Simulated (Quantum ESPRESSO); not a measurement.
Runs of Quantum ESPRESSO 7.5 on VClO. The structure is orthorhombic, space group Pmmn (No. 59). Conventional cell: a = 3.300 Å, b = 3.780 Å, c = 7.910 Å, α = 90.00°, β = 90.00°, γ = 90.00°. Around V (site symmetry mm2) lie 4 O at 1.97 to 2.08 Å. Cl (site symmetry mm2) has 2 V at 2.36 Å as nearest neighbours. O (site symmetry mm2) has 4 V at 1.97 to 2.08 Å as nearest neighbours. 

| task | level | potentials or basis | cell | k mesh | form of the LDA correlation | mesh quality | gap on the mesh (eV) | pressure (GPa) | moment (μB) | V0 of scaled cells (Å³/atom) | B0 (GPa) |
| --- | --- | --- | --- | --- | --- | --- | --- | --- | --- | --- | --- |
| band structure | PBEsol | GBRV 1.5 PBEsol | as given | 8 × 7 × 4 | - | not flagged | none | (a) | 4.00 | - | - |
| equation of state | PBEsol | GBRV 1.5 PBEsol | as given | 8 × 7 × 4 | - | not flagged | - | - | - | 16.05 | 119 |
| equation of state | LDA | GBRV 1.5 LDA | as given | 6 × 5 × 3 | PZ81 | not flagged | - | - | - | 15.54 | 131 |
| phonons | LDA | GBRV 1.5 LDA | relaxed | 6 × 4 × 2, shifted | PZ81 | coarse | none | 0.0 | 4.00 | - | - |
| equation of state | LDA | GBRV 1.5 LDA | as given | 4 × 4 × 2 | PZ81 | coarse | - | - | - | 15.54 | 131 |

Alike in all rows: spin collinear, ferromagnetic start; cutoff (eV) 612; smearing fermi-dirac 0.05 eV.

Question: Fill in the values left out.

Answer: (a) -2.8.

Caveats: some runs use coarse meshes; the cell was scaled at fixed shape and fractional positions, which overstates the stiffness of a crystal with free parameters, most of all of layers and chains (some runs); semilocal functionals often make such compounds metallic where correlation or magnetic order opens a gap, which also shifts bond lengths (some runs); the mesh is thin for the phonons of a metal (some runs); some modes are imaginary (some runs); the layers were relaxed without a dispersion term, so their spacing and the soft interlayer modes are unreliable (some runs).

A k mesh can miss the band edges.

A gap of «none» marks a metal or a gap under the smearing width.

Not every run made on this cell is shown here.

Wall time of the runs: PBEsol band structure (6 atoms), 5 min on 2 MPI ranks; LDA equation of state (2 runs, 6 atoms), 6.6 to 7.5 min each on 2 MPI ranks; PBEsol equation of state (6 atoms), 21 min on 2 MPI ranks; LDA phonon run, 22 min on 4 MPI ranks. They ran on Arm Neoverse V1 or Arm Neoverse V2. This isn't a like-for-like benchmark. The hosts were shared with other jobs, which can slow a run.
